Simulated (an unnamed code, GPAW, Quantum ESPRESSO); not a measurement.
**TaRu: programs and potentials compared**

```
Ta Ru
1.0
     3.18700    0.00000    0.00000
     0.00000    3.18700    0.00000
     0.00000    0.00000    3.18700
Ta Ru
1 1
Direct
  0.50000 0.50000 0.50000
  0.00000 0.00000 0.00000
```

Alike in all runs: task band structure; functional PBEsol; k mesh 8 × 8 × 8; occupations fermi-dirac, width 0.05 eV; no spin polarisation; no spin-orbit coupling. Pressure is positive in compression and, in plane waves, holds the error of the finite cutoff, which the unnamed code's Pulay term estimates and takes out.

```csv
program and potentials,plane-wave cutoff (eV),notes,pressure (GPa)
"Quantum ESPRESSO, GBRV 1.5 PBEsol",762,-,-10.99
"GPAW, PAW data sets generated for this functional",600,-,-10.56
"unnamed code, all-electron LAPW, scalar-relativistic",-,-,-10.59
"unnamed code, PAW datasets made for the crystal",260,-,-10.59
```

The pressure spans -10.99 (Quantum ESPRESSO, GBRV 1.5 PBEsol) to -10.56 GPa (GPAW, PAW data sets generated for this functional), with all-electron results at -10.59. The cell lies far from this level's equilibrium.

The functional is the same throughout but for its coding, so the spread measures potentials, basis and numerics; runs on potential files found faulty are left out.

Wall times with 2 atoms in the input: PBEsol band structure in the unnamed code (2 runs), 24 to 62 s each on one thread. They ran on various Arm Neoverse and Intel Xeon processors. The hosts were shared with other jobs. The unnamed code was a development build. Quantum ESPRESSO was version 7.5.
